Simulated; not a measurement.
## Al and its substituted relatives

These are results of DFT PBE+D3(BJ), scalar-relativistic, plane waves, PAW, not measurements. (420 eV cutoff, 18×18×6 k-mesh, Gaussian smearing of 0.10 eV, no spin polarisation)

The relaxed crystal:

```cif
data_structure
_symmetry_space_group_name_H-M 'P 1'
_symmetry_Int_Tables_number 1
_cell_length_a 2.8148
_cell_length_b 2.8148
_cell_length_c 9.2418
_cell_angle_alpha 90.000
_cell_angle_beta 90.000
_cell_angle_gamma 120.000
_cell_volume 63.41
loop_
_atom_site_label
_atom_site_type_symbol
_atom_site_fract_x
_atom_site_fract_y
_atom_site_fract_z
_atom_site_occupancy
Al1 Al 0.00000 0.00000 0.00000 1
Al2 Al 0.33333 0.66667 0.25000 1
Al3 Al 0.00000 0.00000 0.50000 1
Al4 Al 0.66667 0.33333 0.75000 1
```

Each substitution replaces an element on all its sites; cell and atoms are then relaxed within the symmetry of the start. The crystals needn't be the stable forms of their compositions. Lengths are those of the primitive cell. Mesh and smearing follow each crystal's size and gap, and all runs are without spin polarisation.

Energies of formation count from the elements' standard states in the same functional (gases as molecules, bromine and mercury as crystals, carbon as graphite, phosphorus as black phosphorus), at zero temperature and without zero-point motion.

Spin-orbit coupling is left out, which matters for the bands and energies of heavy elements.

| formula | V (Å³/atom) | a (Å) | b (Å) | c (Å) | gap (eV) | space group | ΔH_f (eV/atom) |
| --- | --- | --- | --- | --- | --- | --- | --- |
| Al | 15.85 | 2.815 | 2.815 | 9.242 | metal | P6_3/mmc (194) | 0.011 |

**Question.** One substitution gave 26.10 Å³/atom, a metal and a formation energy of 0.003 eV/atom. Which?
A. Al→Tl
B. Al→Mg
C. Al→Sb
D. Al→In

**Answer.** D. In.

Timing: 6 of the runs behind this (PBE+D3(BJ) cell relaxation; inputs of 2 to 4 atoms) needed 17 to 39 s of wall time each (median 24 s), on one thread of Arm Neoverse V2 or Intel Xeon 6975P-C (Granite Rapids). Launch command: `dft run input.yaml --threads 1 --pin off --max-ram 2560MiB --backend cpu --events-out ev --progress --plain --runs-dir out`. The hosts were shared, and the program was a development build.
